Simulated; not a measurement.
Ti2O (P-3m1), clamped-ion strain scan

Theory: DFT PBE, scalar-relativistic, plane waves, PAW. Settings: plane waves to 420 eV, k-mesh 18×18×10 (Γ-centred), Gaussian smearing 0.15 eV. No spin polarisation. Energies are free energies at this smearing, counted from the undisturbed cell; pressure is positive in compression.

Reference structure (relaxed at this level; it needn't be the usual structure):

```yaml
crystal:
  lattice:
    - [2.97900, 0.00000, 0.00000]
    - [-1.48950, 2.57989, 0.00000]
    - [0.00000, 0.00000, 4.80502]
  atoms:
    - { symbol: Ti, position: [0.66667, 0.33333, 0.26616] }
    - { symbol: Ti, position: [0.33333, 0.66667, 0.73384] }
    - { symbol: O, position: [0.00000, 0.00000, 0.00000] }
```

The cell is strained by ε times the Voigt pattern (0, 0, 1, 0, 0, 0) (xx, yy, zz, yz, xz, xy; engineering shear) with fractional coordinates fixed. The cell is metallic on the mesh throughout.

| ε | ΔE (meV/atom) | stress summed along the pattern (GPa, tension positive) | pressure (GPa) |
| --- | --- | --- | --- |
| -0.1500 | 396.4 | -77.07 | 43.6 |
| -0.0750 | 87.6 | -32.32 | 17.5 |
| 0.0000 | 0.0 | -0.06 | 0.0 |
| 0.0375 | 17.5 | 11.73 | -6.2 |
| 0.1125 | 136.2 | 28.00 | -15.0 |

Timing: 5 of the runs behind this (PBE single point; inputs of 3 atoms) took 8 to 11 s of wall time each (median 9.3 s), on one thread (processor not recorded). The program was a development build.
